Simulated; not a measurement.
## How stiff is this cell of ZrO2?

Cell: a COD entry whose atoms were relaxed with PBE, the cell held.

```yaml
crystal:
  lattice:
    - [5.26000, 0.00000, 0.00000]
    - [0.00000, 5.06800, 0.00000]
    - [0.00000, 0.00000, 5.07700]
  atoms:
    - { symbol: Zr, position: [0.96898, 0.73294, 0.75353] }
    - { symbol: Zr, position: [0.03102, 0.26706, 0.25353] }
    - { symbol: Zr, position: [0.46898, 0.26706, 0.75353] }
    - { symbol: Zr, position: [0.53102, 0.73294, 0.25353] }
    - { symbol: O, position: [0.63149, 0.92871, 0.88941] }
    - { symbol: O, position: [0.36851, 0.07129, 0.38941] }
    - { symbol: O, position: [0.13149, 0.07129, 0.88941] }
    - { symbol: O, position: [0.86851, 0.92871, 0.38941] }
    - { symbol: O, position: [0.76717, 0.46096, 0.00106] }
    - { symbol: O, position: [0.23283, 0.53904, 0.50106] }
    - { symbol: O, position: [0.26717, 0.53904, 0.00106] }
    - { symbol: O, position: [0.73283, 0.46096, 0.50106] }
```

Atoms are numbered from 1 in the order listed; like atoms form one site, named after its first atom.

Computed with an electronic-structure code: DFT, PBE, plane waves and PAW, scalar-relativistic, 420 eV cutoff, Γ-centred 6×6×6 k-points, Fermi–Dirac smearing 0.02 eV.

The cell is stretched along z (the third Cartesian axis of the run's cell), x and y held, and the ions relax again each time. Tension counts as positive.

| strain along z (%) | stress along z (GPa) | stress along x (GPa) | gap on the k-mesh (eV) |
| --- | --- | --- | --- |
| -3 | -15.8 | -9.7 | 4.00 |
| -2 | -12.6 | -8.4 | 3.97 |
| -1 | -9.2 | -7.2 | 3.94 |
| 0 | -5.6 | -6.0 | 3.91 |
| +1 | -1.9 | -4.8 | 3.87 |
| +2 | 1.7 | -3.7 | 3.82 |
| +3 | ? | ? | ? |

Question: Estimate the row at +3 % from the others.

Answer: stress along z (GPa): 5.4; stress along x (GPa): -2.7; gap on the k-mesh (eV): 3.77. Worked: parabolas through the other 6 rows give 5.7 and -2.6 GPa at +3 %. Their slopes at zero strain are 359 GPa (the stiffness along z) and 119 GPa (the coupling of z to x). They hold at this cell, where the calculated pressure is 5.5 GPa. The gap closes by 36 meV per per cent of stretch between the rows next to zero strain; the parabola gives 3.77 eV for the withheld row.

PBE gaps are too small, by a third to a half in many semiconductors; their changes with strain are better.

All values belong to this cell and structure model.

Run times: 7 timed runs behind this (inputs of 12 atoms) took 15 to 18 s of wall time each (median 16 s), on 4 threads of AMD EPYC 9R45 (Zen 5). Launch command: `dft run input.yaml --threads 4 --pin off --max-ram 8192MiB --backend cpu --events-out ev --progress --plain --runs-dir out`. The hosts were shared, so the times are rough. The program was a development build.
